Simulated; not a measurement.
The cell is COD entry 1538844, as deposited and not checked against the literature; nothing was relaxed. The listed cell was then made from it by scaling, straining or moving an atom.

An input for LaP: DFT, PBE, all-electron LAPW, scalar-relativistic.

```yaml
crystal:
  lattice:
    - [0.0, 3.0587303224, 2.922125]
    - [3.0587303224, 0.0, 2.922125]
    - [3.0587303224, 3.0587303224, 0.0]
  atoms:
    - { symbol: La, position: [0.0, 0.0, 0.0] }
    - { symbol: P, position: [0.5, 0.5, 0.5] }
kpoints:
  mp_grid: { grid: [10, 10, 10] }
scf:
  occupations: { method: fermi_dirac, width: 0.05 }
hamiltonian:
  xc: pbe
  pseudopotentials: { kind: all_electron, lapw: { basis_error: 0.0005 } }
output:
  forces: true
  stress: true
  eigenvalues: true
```

The results part of the log:

```
SCF 1 converged in 7 iterations: F = -240420.327170 eV  dr2 = 1.33e-8
SCF converged after 7 iterations
Free energy (F): -240420.327170 eV
Harris-Foulkes:  -240420.327170 eV  (|F-HF|=1.14e-8)
Internal energy: -240420.325383 eV  (E = F + TS)
E sigma→0 (E₀):  -240420.326276 eV
Entropy (-TS):   -0.001787 eV (-0.893 meV/atom)
Fermi energy:    11.448502 eV
--- Per-component energies (eV) ---
  E_band       = -3368.517563
  E_kinetic    = 256174.888432
  E_xc         = -6182.748609
  E_electrostatic = -490412.465207  (all electrons and nuclei)
  E_smearing   = -0.001787  (= −TS)
  E_closure    = 0.000000  (closes the sum)
  E_atoms      = -240406.980685  (free atoms, spherical and without spin; not in F)
  Σ components = -240420.327170   (vs F -240420.327170, Δ=0.00e0)
  Basis errors (estimates in eV, not in F): energy 2.3e-4 per atom: plane waves 2.0e-4 (1.1e-4 summed), levels above the bands 1.6e-25, relativity 1.8e-8, radial functions 2.2e-5, core shells 9.3e-11; eigenvalues (radial functions only) 7.1e-7; not estimated: angular momenta, meshes, grids; target (lapw.basis_error) 5.0e-4; muffin-tin radii P 1.315 Å, La 1.607 Å
--- Forces (eV/Å), atoms counted from 1 ---
  atom   1  La    -0.00000000    -0.00000000     0.00000000
  atom   2  P      0.00000000    -0.00000000    -0.00000000
  max |Σ_I F_I| component: 5.92e-30 eV/Å
--- Stress (GPa, compression-positive) ---
       -0.934020       0.000000      -0.000000
        0.000000      -0.934020      -0.000000
       -0.000000      -0.000000       6.052781
  P = ⅓ Tr σ = 1.3949 GPa (13.949 kbar)
--- Band table (eV; the first three rows and the last of 102) ---
  k-point 0: bands = ["-247.1201", "-180.7109", "-180.7109", "-180.6884", "-155.1614", "-105.6385", "-105.6385", "-105.6275", "-84.7131", "-84.6984", "-84.6984", "-84.6941", "-84.6716", "-20.3547", "-3.8975", "-3.8730", "-3.8730", "2.2088", "11.4156", "11.4156", "11.5850", "13.0577", "13.0577", "13.4425", "13.8974", "14.0115"]
  k-point 1: bands = ["-247.1201", "-180.7109", "-180.7109", "-180.6884", "-155.1614", "-105.6385", "-105.6385", "-105.6275", "-84.7131", "-84.6984", "-84.6984", "-84.6941", "-84.6716", "-20.3500", "-3.9604", "-3.8886", "-3.8801", "2.3460", "10.9862", "11.1245", "11.2539", "13.1205", "13.2122", "13.4881", "14.0918", "14.1733"]
  k-point 2: bands = ["-247.1201", "-180.7109", "-180.7109", "-180.6884", "-155.1614", "-105.6385", "-105.6385", "-105.6275", "-84.7131", "-84.6984", "-84.6984", "-84.6941", "-84.6716", "-20.3378", "-4.1460", "-3.8983", "-3.8976", "2.7058", "10.0991", "10.5855", "10.6656", "13.2191", "13.5664", "13.7212", "14.3034", "14.3598"]
  k-point 101: bands = ["-247.1201", "-180.7109", "-180.7109", "-180.6884", "-155.1614", "-105.6385", "-105.6385", "-105.6275", "-84.7131", "-84.6984", "-84.6984", "-84.6941", "-84.6716", "-20.2845", "-4.4034", "-4.0994", "-4.0994", "2.5828", "10.7516", "11.1845", "11.1845", "11.2983", "14.2799", "14.2979", "14.4390", "14.4390"]
```

The run behind this (2 atoms in its input) took 19 s (wall time) on one thread (processor not recorded). The program was a development build.
